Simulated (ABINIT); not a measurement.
Crystal: TiSeS.

```
CELL_PARAMETERS angstrom
3.48827 0.00000 0.00000
-1.74413 3.02093 0.00000
0.00000 0.00000 6.18189
ATOMIC_POSITIONS crystal
Se 0.66667 0.33333 0.24321
Ti 0.33333 0.66667 0.98598
S 0.00000 0.00000 0.77081
```

The cell comes from a database or a generator and needn't be the stable form of this composition.

| Property | Result |
| --- | --- |
| Program | ABINIT 10.8.3 (patched build) |
| Task | single point |
| Functional | PBEsol |
| Potentials or basis | PseudoDojo NC SR PBEsol v0.4.1 standard |
| Cutoff | 1170 eV |
| k mesh | 9 × 9 × 5 |
| Occupations | fermi-dirac, width 0.05 eV |
| Spin | no spin polarisation |

On this cell: pressure -2.8 GPa; largest force 0.151 eV/Å; band gap on the k mesh none (metal or under the smearing width).

The same run follows on a disturbed copy (atoms moved at random, drawn with an rms of 0.05 Å):

```
Se Ti S
1.0
     3.48827    0.00000    0.00000
    -1.74413    3.02093    0.00000
     0.00000    0.00000    6.18189
Se Ti S
1 1 1
Direct
  0.66713 0.32169 0.24396
  0.32515 0.65687 0.99346
  0.01383 0.02434 0.77110
```

Task: What does the disturbed cell give?

Result: The energy (extrapolated to zero smearing) moves by +14.3 meV/atom; pressure -2.5 GPa; largest force 0.641 eV/Å; band gap on the k mesh none (metal or under the smearing width).

Forces in eV/Å, atoms in the order of the input:
```
Se  -0.081  0.239  0.304
Ti   0.067  0.212 -0.601
S    0.015 -0.452  0.296
```

Stress tensor (GPa, compression positive):
```
-3.98  0.12 -0.36
 0.12 -2.78  2.40
-0.36  2.40 -0.79
```

Caveats: this functional lacks dispersion, which binds the layers, so the pressure and a relaxed spacing across them are unreliable (some runs).

Cost: of two timed runs behind this (PBEsol single point; inputs of 3 atoms), the shorter took 5.2 min of wall time and the longer 21 min, on one thread of Arm Neoverse V2. Launch command: `abinit run.abi > log 2>&1`. The hosts were shared with other jobs, which can slow a run.
